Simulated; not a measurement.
Here is a calculation.

Contents of input.yaml:

```yaml
crystal:
  lattice:
    - [-2.139, 2.139, 4.915]
    - [2.139, -2.139, 4.915]
    - [2.139, 2.139, -4.915]
  atoms:
    - { symbol: Ir, position: [0.6553, 0.6553, 0.0] }
    - { symbol: La, position: [0.0, 0.0, 0.0] }
    - { symbol: Si, position: [0.4112, 0.4112, 0.0] }
    - { symbol: Si, position: [0.2615, 0.7615, 0.5] }
    - { symbol: Si, position: [0.7615, 0.2615, 0.5] }
hamiltonian:
  xc: pbe
  pseudopotentials: { kind: paw }
kpoints:
  mp_grid: { grid: [9, 9, 9] }
scf:
  occupations: { method: fermi_dirac, width: 0.05 }
output:
  forces: true
  stress: true
  eigenvalues: true
relax:
  f_tol: 0.01
  max_steps: 40
  cell: { stress_tol: 0.05 }
```

Potentials or basis: built-in PAW.

Run with:

```console
$ dft run input.yaml --threads 2 --pin off --max-ram 5632MiB --backend cpu --events-out ev --progress --plain --runs-dir out
```

**Question.** What does it give for the relaxed volume?

**Answer.** 18.29 Å³/atom.

**Question.** Estimate the space group after relaxing (to 0.05 Å).

**Answer.** I4mm (No. 107).

Forces in eV/Å, atoms in the order of the input:
```
Ir   0.000  0.000 -0.003
La   0.000  0.000  0.000
Si   0.000  0.000  0.004
Si   0.000  0.000  0.000
Si   0.000  0.000  0.000
```

Caveat: the plane-wave basis is chosen anew once the cell has moved, so the energies of steps on either side of that aren't comparable. Zero-point motion and thermal expansion aren't in these numbers.

Run time: the PBE cell relaxation behind this (5 atoms in its input) took 31 s of wall time on 2 threads of Intel Xeon 6975P-C (Granite Rapids), with a peak memory of 0.55 GiB. The host was shared, and the program was a development build.
